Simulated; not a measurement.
**A vibration from a frozen displacement in CdTe**

Level of theory: DFT PBE, scalar-relativistic, plane waves, PAW. Cutoff 420 eV, Γ-centred 10×10×10 k-points, Gaussian smearing of 0.05 eV. Spin–orbit coupling is left out, which matters for the heavy elements here. No spin polarisation. Energies are free energies at this smearing, counted from the undisturbed cell; pressure is positive in compression.

The starting cell (relaxed at this level):

```xyz
2
Lattice="0.0000 3.3087 3.3087 3.3087 0.0000 3.3087 3.3087 3.3087 0.0000" Properties=species:S:1:pos:R:3 pbc="T T T"
Cd    0.0000    0.0000    0.0000
Te    4.9630    4.9630    4.9630
```

Every Te atom is moved by x along the Cartesian unit vector (0.707, 0.707, 0.000); the cell and all other atoms stay fixed. The cell's volume is 72.44 Å³; the moved atoms weigh 127.600 u together and the others 112.414 u. Some rows repeat others by symmetry and weren't run.

```csv
x (Å),ΔE (meV/cell),total force on the moved atoms along the move (eV/Å),pressure (GPa)
-0.1000,18.78,0.3779,0.1394
-0.0875,14.35,0.3297,0.1100
-0.0750,10.53,0.2819,0.0846
-0.0500,4.67,0.1872,0.0456
-0.0250,1.17,0.0933,0.0222
0.0000,0.00,0.0000,0.0145
0.0250,1.17,-0.0933,0.0222
0.0500,4.67,-0.1872,0.0456
0.0750,10.53,-0.2819,0.0846
0.0875,14.35,-0.3297,0.1100
0.1000,18.78,-0.3779,0.1394
```

Task: What frequency belongs to this motion?

Result: The force constant is k = −dF/dx = 3.734 eV/Å², from the parabola through x = -0.0250, 0 and 0.0250. In every cell the moved atoms swing against the rest, so the mass is μ = m₁m₂/(m₁ + m₂) = 59.763 u, and ν̃ = 521.5 cm⁻¹ × √(|k|/μ) = 130 cm⁻¹. To first order in x, and within 1 %, the force on every atom lies along the move and, within each of the two groups, in proportion to the atom's mass, so this is itself a mode at the zone centre of this cell, taken without macroscopic field (the transverse frequency in a polar insulator).

Task: How far does the harmonic law reach?

Result: At x = -0.100 Å, kx²/2 = 18.67 meV against the computed 18.78 meV (+0.6 %): the well is still close to harmonic there.

Task: The pressure changes with x². What does that say about the frequency under compression?

Result: With E = k(V)x²/2, k ∝ V^(−2γ) and x scaling with the cell as V^(1/3), P − P0 = −∂E/∂V = (2γ − 2/3) ΔE/V. At x = 0.0500 Å, V(P − P0) = 72.44 × 0.03116 / 160.2 eV = 14.09 meV and ΔE = 4.67 meV, so γ = 1/3 + V(P − P0)/(2ΔE) = 1.84. This is the Grüneisen parameter of the motion under uniform scaling of the cell: shrinking the cell evenly by 1 % in volume raises the frequency by about 1.84 %.

Cost: 6 of the runs behind this (PBE single point; inputs of 2 atoms) took 10 to 46 s of wall time each (median 46 s), on one thread of Intel Xeon Platinum 8175M (Skylake/Cascade Lake). Launch command: `dft run input.yaml --threads 1 --pin off --max-ram 2560MiB --backend cpu --events-out ev --progress --plain --runs-dir out`. The hosts were shared, and the program was a development build.
